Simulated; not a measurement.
# Telling polymorphs of Li3BN2 apart by Li-7

Level of theory: DFT, PBE, plane waves and PAW, scalar-relativistic, 420 eV cutoff. Q(Li-7) = -40.10 mb, I = 3/2. The cells come from the Materials Project (computed, not necessarily observed phases), with the atoms as given or relaxed (PBE, cell held). Calculated pressures reach 3 GPa in size and forces 0.4 eV/Å in them. Spin–orbit coupling is left out.

(1) Rank the structures by their largest Li-7 |C_Q|, smallest first.
A.
Li3BN2
Space group I4_1/amd:1 (No. 141); a = 6.6323, c = 10.3694 Å.

| site | Wyckoff | site symmetry | x | y | z |
| --- | --- | --- | --- | --- | --- |
| Li1 | 8e | 2mm. | 0.0000 | 0.0000 | 0.6255 |
| Li5 | 16g | ..2 | 0.2756 | 0.2756 | 0.5000 |
| B | 8e | 2mm. | 0.0000 | 0.0000 | 0.8530 |
| N | 16h | .m. | 0.5000 | 0.7033 | 0.3484 |
B.
Li3BN2
Space group P2_1/c (No. 14); a = 5.0948, b = 7.0189, c = 6.7002 Å, β = 112.90°.

| site | Wyckoff | site symmetry | x | y | z |
| --- | --- | --- | --- | --- | --- |
| Li1 | 4e | 1 | 0.7502 | 0.5172 | 0.5018 |
| Li5 | 4e | 1 | 0.7484 | 0.9877 | 0.6236 |
| Li9 | 4e | 1 | 0.2569 | 0.7912 | 0.6872 |
| B | 4e | 1 | 0.7852 | 0.6800 | 0.8238 |
| N17 | 4e | 1 | 0.5649 | 0.5612 | 0.7812 |
| N21 | 4e | 1 | 0.0071 | 0.7963 | 0.8661 |

Results:

(1) B (0.176 MHz), A (0.476 MHz).

Run times: of two timed runs behind this (inputs of 24 atoms), the shorter took 26 s of wall time and the longer 65 s, on one thread of Arm Neoverse V2 or Intel Xeon 6975P-C (Granite Rapids). Launch command: `dft run input.yaml --threads 1 --pin off --max-ram 2560MiB --backend cpu --events-out ev --progress --plain --runs-dir out`. The hosts were shared, and the program was a development build.
